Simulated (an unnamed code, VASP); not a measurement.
# Cross-check of Ga36HN35 (H_N) between VASP and the unnamed code, part 2 of 2

One calculation is typed for both programs; each brings its own data sets. How far apart do they land? Of the first pair: The structure shown is the start of the unnamed-code relaxation below; VASP solves that cell, so the two are compared at the walk's first step.

VASP 6.6.1 and the unnamed code.

So far: The structure; the unnamed code: relaxation, r2SCAN.

## 3. VASP: single point, r2SCAN, start cell, pair 1

Level of this step: r2SCAN, spin-polarised from a ferromagnetic start; plane waves and PAW (Ga_d, N, H) (VASP).

The same cell, functional and mesh now go to VASP, with its own data sets.

Lines of VASP's logs that name or quote its potential files are left out.

Contents of INCAR:

```
SYSTEM = Ga36HN35
PREC = Accurate
ENCUT = 580
EDIFF = 1E-06
NELM = 200
ISMEAR = 0
SIGMA = 0.01
LREAL = Auto
ALGO = Normal
METAGGA = R2SCAN
LASPH = .TRUE.
NELECT = 643
NBANDS = 376
ISPIN = 2
MAGMOM = -0 -0 0 0 -0 0 0 0 0 0 0 0 -0 0.01 0 0 0 0.03 -0 -0 -0 0 0 0 -0 -0 0 0 -0 0.05 0 -0 -0 -0 0 0 0.01 0 0 0 0 0 0 0 0 0 0 0 0.01 0.02 0 -0 -0 -0 0.04 0.04 0 0 0 0 0 0 0 0.01 -0 0 0.05 0.04 0 0 0 0.05
LORBIT = 11
LWAVE = .FALSE.
LCHARG = .FALSE.
ISIF = 2
ISYM = 0
NUPDOWN = 1
GGA_COMPAT = .FALSE.
LMIXTAU = .TRUE.
NCORE = 2
```

Contents of POSCAR:

```
Ga36HN35
1.0
    9.5498178172      0.0000000000      0.0000000000
   -4.7749089086      8.2703848312      0.0000000000
    0.0000000000      0.0000000000     10.3676634614
Ga N H
36 35 1
Direct
    0.2232436043      0.1124494227      0.2542520800
    0.1081668428      0.2211505314      0.5037779264
    0.2213078276      0.1054364480      0.7496385303
    0.1147132148      0.2258661523      0.9960778567
    0.2161922323      0.4409710158      0.2491400314
    0.1057208740      0.5551132255      0.4987623315
    0.2201768694      0.4449611566      0.7452016579
    0.1108293075      0.5594661064      0.9964636717
    0.2180363616      0.7772310638      0.2463428727
    0.1051542542      0.8850857789      0.4989552390
    0.2189799510      0.7803748111      0.7506030678
    0.1156386799      0.8876249594      0.9998395529
    0.5560216443      0.1147467765      0.2531910888
    0.4461114468      0.2216341848      0.4950970890
    0.5522927071      0.1051946213      0.7506030678
    0.4476951792      0.2241733653      0.9954991342
    0.5567095785      0.4501604310      0.2502974763
    0.4465132970      0.5566850992      0.5040672876
    0.5597688401      0.4458075501      0.7461661954
    0.4446177486      0.5604334133      0.9977175705
    0.5511056776      0.7721527027      0.2484648551
    0.4492706315      0.8901641399      0.4969297103
    0.5547622994      0.7821885114      0.7479023628
    0.4476059026      0.8864158258      0.0013828129
    0.8841650599      0.1088220220      0.2465357802
    0.7811544419      0.2280425928      0.5006914064
    0.8888072024      0.1155931700      0.7519534203
    0.7743034604      0.2164349104      0.0007076366
    0.8882425971      0.4401246223      0.2526123663
    0.7775120497      0.5503976046      0.5008843139
    0.8848573347      0.4450820700      0.7468413716
    0.7795375043      0.5603124999      0.9966565792
    0.8868255549      0.7792865908      0.2533839963
    0.7799069558      0.8948797609      0.4997268690
    0.8903178574      0.7806166378      0.7452981116
    0.7717563115      0.8865367392      0.9991643767
    0.2188001943      0.1094265888      0.4339454127
    0.1143516378      0.2282844195      0.1877954476
    0.2221877828      0.1107566357      0.9427389340
    0.1136822738      0.2261079790      0.6916698277
    0.2162127722      0.4420592360      0.4374177477
    0.1171801247      0.5581360595      0.1877954476
    0.2251264873      0.4445984165      0.9420637578
    0.1121700501      0.5583778862      0.6921520964
    0.2260649295      0.7821885114      0.4349099502
    0.1091247065      0.8833929919      0.1898209763
    0.2269014787      0.7790447641      0.9409063128
    0.1117946446      0.8935497139      0.6853038803
    0.5579108376      0.1155931700      0.4347170427
    0.4426136406      0.2163139971      0.1874096326
    0.5588789959      0.1089429354      0.9400382291
    0.4409824734      0.2161930837      0.6874258628
    0.4427973816      0.5496721244      0.1883741701
    0.5585944313      0.4501604310      0.9362765329
    0.4479014745      0.5531786118      0.6892584840
    0.5580289746      0.7832767316      0.4358744877
    0.4483606038      0.8906477933      0.1916535975
    0.5568273591      0.7794075042      0.9425460265
    0.4496689478      0.8890759197      0.6887762153
    0.8844080497      0.1124494227      0.4381893777
    0.7834818683      0.2268334592      0.1882777163
    0.8882283675      0.1077338018      0.9340580967
    0.7726378800      0.2212714447      0.6900301140
    0.8855156915      0.4392782288      0.4403113601
    0.7818831444      0.5539040920      0.1890493463
    0.8894063103      0.4395200555      0.9379162466
    0.7824272545      0.5549923122      0.6896442990
    0.8904830282      0.7807375511      0.4421439813
    0.7718124275      0.8858112590      0.1869273638
    0.8921011736      0.7783192840      0.9419673040
    0.7779691645      0.8933078872      0.6853038803
    0.5520966572      0.4461702902      0.4355851265
```

Contents of KPOINTS:

```
Points of the shifted mesh
1
Reciprocal
 0.2500000000  0.2500000000  0.2500000000 1
```

PAW data sets: Ga_d, N and H (PBE family, release 64).

The run is started by

```bash
> mpirun -np 8 vasp_std
```

Numbers of over 12 decimals in the logs are rounded to 6 here.

Log:

```text
[banner, memory and clock lines left out]
running    8 mpi-ranks, on    1 nodes
[...]
|                                                                             |
|               ----> ADVICE to this user running VASP <----                  |
|                                                                             |
|     You enforced a specific xc type in the INCAR file but a different       |
|     [... a line on the potential file left out ...]
|     I HOPE YOU KNOW WHAT YOU ARE DOING!                                     |
|                                                                             |

 LDA part: xc-table for (None), standard interpolation
 POSCAR, INCAR and KPOINTS ok, starting setup
[...]
entering main loop
       N       E                     dE             d eps       ncg     rms          rms(c)
DAV:   1     0.129780118032E+05    0.12978E+05   -0.24299E+05  1504   0.350E+03
DAV:   2     0.260626852135E+04   -0.10372E+05   -0.99019E+04  1504   0.101E+03
DAV:   3    -0.430419762540E+03   -0.30367E+04   -0.28592E+04  1760   0.353E+02
DAV:   4    -0.893001690174E+03   -0.46258E+03   -0.44931E+03  1592   0.136E+02
DAV:   5    -0.957183054405E+03   -0.64181E+02   -0.63463E+02  2552   0.486E+01BRMIX: very serious problems
 the old and the new charge density differ
 old charge density:   644.00000 new  643.00000
    0.428E+01
DAV:   6    -0.838157296258E+03    0.11903E+03   -0.23582E+02  2408   0.653E+01    0.138E+01
DAV:   7    -0.788515900123E+03    0.49641E+02   -0.58107E+01  1728   0.201E+01    0.998E+00
DAV:   8    -0.825003956342E+03   -0.36488E+02   -0.23679E+01  1720   0.352E+01    0.507E+00
DAV:   9    -0.777836411254E+03    0.47168E+02   -0.10510E+01  1656   0.126E+01    0.415E+00
[...]
DAV:  23    -0.784449796752E+03    0.13488E-04   -0.13293E-05  1856   0.151E-02    0.569E-03
DAV:  24    -0.784449795497E+03    0.12550E-05   -0.10369E-05  1336   0.116E-02    0.403E-03
DAV:  25    -0.784449795039E+03    0.45745E-06   -0.67148E-07   896   0.569E-03
   1 F= -.78444980E+03 E0= -.78444980E+03  d E =-.101430E-13  mag=     1.0000
```

Parts of OUTCAR (step 3):

```text
  FREE ENERGIE OF THE ION-ELECTRON SYSTEM (eV)
  ---------------------------------------------------
  free  energy   TOTEN  =      -784.4497950392 eV

  energy  without entropy=     -784.4497950392  energy(sigma->0) =     -784.44979504

 magnetization (x)
# of ion       s       p       d       tot
------------------------------------------
    1       -0.001  -0.001  -0.000  -0.002
    2       -0.001  -0.001  -0.000  -0.002
    3        0.000   0.000   0.000   0.001
    4        0.000   0.000   0.000   0.000
    5       -0.000  -0.000  -0.000  -0.000
    6        0.003   0.003   0.001   0.007
    7        0.000   0.001   0.000   0.001
    8        0.000  -0.000   0.000   0.000
    9       -0.000   0.000   0.000   0.000
   10        0.015   0.014   0.001   0.030
   11        0.000   0.000   0.000   0.001
   12        0.000   0.000   0.000   0.000
   13       -0.000  -0.000   0.000  -0.001
[...]
--------------------------------------------------
tot          0.225   0.377   0.031   0.634

[... 1 further part left out ...]
```

The cell is charged against a uniform background.

The run ends at a pressure of -0.16 GPa, with forces up to 2.5 eV/Å.

## 4. Comparison

Known differences besides the potentials themselves: VASP starts from the moments at which the unnamed code ended; VASP keeps PBE cores, the unnamed code makes them for the functional; fixed occupations in the unnamed code, narrow Gaussian smearing in VASP; the cutoff is 500 eV in the unnamed code and 580 eV in VASP (PREC = Accurate, projectors in real space). Total energies have different zeros and are not compared.

Forces on 7 of the 72 atoms, those with the largest forces and the largest differences (eV/Å; atoms numbered as in POSCAR):

```csv
atom,"unnamed code x, y, z","VASP x, y, z"
Ga1,"-0.495, -0.376, -1.545","-0.483, -0.379, -1.574"
Ga14,"-1.458, -1.602, 0.570","-1.473, -1.570, 0.570"
Ga17,"0.722, -1.270, -2.019","0.758, -1.309, -1.952"
Ga18,"-1.809, 0.797, -0.290","-1.795, 0.779, -0.323"
Ga26,"-0.033, -1.638, 0.616","-0.048, -1.656, 0.638"
Ga30,"0.200, 2.029, 0.103","0.142, 2.018, 0.091"
Ga31,"1.329, -0.775, 1.277","1.371, -0.804, 1.295"
```

The forces differ by 18 meV/Å r.m.s., which is 2.6 % of the r.m.s. force of 0.717 eV/Å (both taken over all components). Moments aren't recorded for both runs of this pair, so they may hold unlike magnetic states. The cell carries a charge of +1 e against a uniform background, so its pressure also hangs on how the neutralising background is counted, and in a defect's cell a gap may be the spacing between its levels.

## 5. The unnamed code: relaxation, r2SCAN

This run makes the geometry at which the two programs are then compared.

The structure compared here is the end of the unnamed-code relaxation.

This is the run of step 2 again, met here at its other cell.

## 6. VASP: single point, r2SCAN, relaxed atoms in a fixed cell, pair 2

The same cell, functional and mesh now go to VASP, with its own data sets.

INCAR is that of step 3.

Contents of POSCAR:

```
Ga36HN35
1.0
    9.5498178171     -0.0000000087      0.0000000000
   -4.7749089011      8.2703848355      0.0000000000
    0.0000000000      0.0000000000     10.3676634600
Ga N H
36 35 1
Direct
    0.2194500000      0.1081400000      0.2484300000
    0.1129500000      0.2249700000      0.5006700000
    0.2225700000      0.1127000000      0.7487800000
    0.1114300000      0.2231000000      0.0001200000
    0.2229200000      0.4443100000      0.2509700000
    0.1119000000      0.5574000000      0.5010000000
    0.2220400000      0.4451100000      0.7515200000
    0.1114900000      0.5564400000      0.0016800000
    0.2224800000      0.7774300000      0.2500200000
    0.1116300000      0.8891000000      0.5007700000
    0.2234600000      0.7788400000      0.7508600000
    0.1115100000      0.8892700000      0.9999500000
    0.5560200000      0.1087400000      0.2479200000
    0.4355800000      0.2073700000      0.4974500000
    0.5578000000      0.1130100000      0.7485800000
    0.4427000000      0.2192700000      0.9954400000
    0.5497400000      0.4348000000      0.2344100000
    0.4501200000      0.5701400000      0.5071400000
    0.5580000000      0.4470400000      0.7501900000
    0.4444200000      0.5565100000      0.9987700000
    0.5574200000      0.7784200000      0.2491300000
    0.4444400000      0.8900200000      0.5004500000
    0.5588500000      0.7822300000      0.7522900000
    0.4443900000      0.8894200000      0.9996800000
    0.8898900000      0.1125800000      0.2502500000
    0.7790000000      0.2261800000      0.5009400000
    0.8904600000      0.1134500000      0.7507200000
    0.7780700000      0.2232100000      0.0001800000
    0.8883500000      0.4444100000      0.2513400000
    0.7844500000      0.5696600000      0.5075200000
    0.8913400000      0.4456000000      0.7520400000
    0.7780900000      0.5564300000      0.9994600000
    0.8883900000      0.7781800000      0.2502500000
    0.7816200000      0.8952400000      0.5009400000
    0.8916300000      0.7822300000      0.7528200000
    0.7788600000      0.8911500000      0.0010900000
    0.2187600000      0.1093400000      0.4368700000
    0.1120700000      0.2227300000      0.1886800000
    0.2211600000      0.1110500000      0.9364200000
    0.1124800000      0.2242300000      0.6884000000
    0.2301400000      0.4484100000      0.4400600000
    0.1108200000      0.5546600000      0.1904700000
    0.2224100000      0.4454900000      0.9394900000
    0.1125300000      0.5567400000      0.6887200000
    0.2230500000      0.7787800000      0.4386300000
    0.1098100000      0.8865000000      0.1881100000
    0.2223800000      0.7780800000      0.9388400000
    0.1127700000      0.8902700000      0.6885900000
    0.5570900000      0.1118300000      0.4368200000
    0.4402300000      0.2137200000      0.1831800000
    0.5562600000      0.1112800000      0.9363000000
    0.4467100000      0.2263400000      0.6834000000
    0.4453400000      0.5545200000      0.1898500000
    0.5551000000      0.4439800000      0.9388200000
    0.4458700000      0.5582200000      0.6920200000
    0.5599400000      0.7841700000      0.4374500000
    0.4443500000      0.8869100000      0.1880200000
    0.5565400000      0.7789700000      0.9397700000
    0.4457100000      0.8904800000      0.6881800000
    0.8913600000      0.1170000000      0.4386300000
    0.7779800000      0.2228300000      0.1887400000
    0.8894900000      0.1126900000      0.9388100000
    0.7795600000      0.2246300000      0.6885700000
    0.8856200000      0.4489500000      0.4401500000
    0.7747500000      0.5538200000      0.1911600000
    0.8895400000      0.4456600000      0.9401400000
    0.7814800000      0.5589400000      0.6933700000
    0.8920000000      0.7846700000      0.4380700000
    0.7789600000      0.8902000000      0.1891300000
    0.8889000000      0.7789200000      0.9403700000
    0.7797800000      0.8914600000      0.6890600000
    0.5122900000      0.3818300000      0.4020600000
```

KPOINTS is that of step 3.

The run is started by

```bash
> mpirun -np 8 vasp_std
```

Log:

```text
[banner, memory and clock lines left out]
running    8 mpi-ranks, on    1 nodes
[...]
[... a notice as in an earlier step ...]

 LDA part: xc-table for (None), standard interpolation
 POSCAR, INCAR and KPOINTS ok, starting setup
[...]
entering main loop
       N       E                     dE             d eps       ncg     rms          rms(c)
DAV:   1     0.129587961998E+05    0.12959E+05   -0.24311E+05  1504   0.351E+03
DAV:   2     0.258193504679E+04   -0.10377E+05   -0.99276E+04  1504   0.101E+03
DAV:   3    -0.431044301783E+03   -0.30130E+04   -0.28352E+04  1760   0.352E+02
DAV:   4    -0.893672526081E+03   -0.46263E+03   -0.44904E+03  1592   0.135E+02
DAV:   5    -0.958919549958E+03   -0.65247E+02   -0.64576E+02  2592   0.490E+01BRMIX: very serious problems
 the old and the new charge density differ
 old charge density:   644.00000 new  643.00000
    0.427E+01
DAV:   6    -0.840867930836E+03    0.11805E+03   -0.23421E+02  2424   0.587E+01    0.138E+01
DAV:   7    -0.790650062313E+03    0.50218E+02   -0.53362E+01  1728   0.174E+01    0.993E+00
DAV:   8    -0.826454604052E+03   -0.35805E+02   -0.23514E+01  1696   0.354E+01    0.482E+00
DAV:   9    -0.783739331797E+03    0.42715E+02   -0.11273E+01  1648   0.124E+01    0.431E+00
[...]
DAV:  26    -0.786935295739E+03   -0.11885E-05   -0.36162E-07   896   0.342E-03    0.179E-03
DAV:  27    -0.786935297805E+03   -0.20663E-05   -0.72634E-08   896   0.322E-03    0.124E-03
DAV:  28    -0.786935297592E+03    0.21362E-06   -0.41056E-07   872   0.215E-03
   1 F= -.78693530E+03 E0= -.78693530E+03  d E =-.454556E-16  mag=     1.0000
```

OUTCAR, selected parts (step 6):

```text
  FREE ENERGIE OF THE ION-ELECTRON SYSTEM (eV)
  ---------------------------------------------------
  free  energy   TOTEN  =      -786.9352975918 eV

  energy  without entropy=     -786.9352975918  energy(sigma->0) =     -786.93529759

 magnetization (x)
# of ion       s       p       d       tot
------------------------------------------
    1       -0.000  -0.001  -0.000  -0.001
    2       -0.000   0.000   0.000  -0.000
    3        0.000   0.000   0.000   0.000
    4        0.000   0.000   0.000   0.000
    5       -0.000  -0.000   0.000  -0.000
    6        0.002   0.001   0.001   0.004
    7        0.001   0.003   0.001   0.004
    8        0.000   0.000   0.000   0.000
    9       -0.000   0.000   0.000   0.000
   10        0.007   0.007   0.001   0.015
   11        0.000  -0.000   0.000   0.000
   12        0.000   0.000   0.000   0.000
   13       -0.000  -0.000  -0.000  -0.001
[...]
--------------------------------------------------
tot          0.185   0.398   0.037   0.620

[... 1 part as in an earlier step ...]
```

The run ends at a pressure of -0.35 GPa, with forces up to 0.045 eV/Å.

## 7. Comparison

What differs besides the data sets and the points named for the pairs above, as far as they apply: site moments are counted in spheres of each program's own size. Total energies have different zeros and are not compared.

The two programs side by side:

```csv
quantity,unnamed code,VASP,difference
"total moment, fixed by the input (μB)",1.00,1.00,0.00
moment on Ga30 (μB),0.05,0.17,-0.12
moment on Ga18 (μB),0.03,0.10,-0.07
moment on N67 (μB),0.05,0.05,0.00
```

The cell carries a charge of +1 e against a uniform background, so its pressure also hangs on how the neutralising background is counted, and in a defect's cell a gap may be the spacing between its levels. The two runs ended with unlike total or site moments, perhaps in different magnetic states; the other differences may follow from that, so they don't measure the programs' precision.

## 8. Results

| Property | Result |
| --- | --- |
| r.m.s. force difference (single point, r2SCAN, start cell, pair 1) | 2.6 % of the r.m.s. force |
| difference in moment on Ga30 (single point, r2SCAN, relaxed atoms in a fixed cell, pair 2) | -0.12 μB |

**Reading.** The r.m.s. force difference is 2.6 % of the r.m.s. force (single point, r2SCAN, start cell, pair 1), within the 3 % picked in this series as the mark of a large difference. The runs of the single point, r2SCAN, relaxed atoms in a fixed cell, pair 2 pair ended with unlike moments, so it says little about numerical agreement. What causes the difference of the single point, r2SCAN, relaxed atoms in a fixed cell, pair 2 pair stays open here. How closely two codes agree says nothing of how well the functional describes the real material.

[Lines on the potential files, build, host, timing and source positions are cut from VASP's logs without a mark.]

[Logs are printed without paths, hosts, clocks, repeated set-up lines and the standing remarks that a program may print on its own settings, such as how far it seeks lower states.]

[Hosts, paths, dates, database ids (printed as entryN), source tags and the programs' standing remarks are cut or masked in the printed files.]

[VASP runs that did not converge can be left out without a line of their own.]
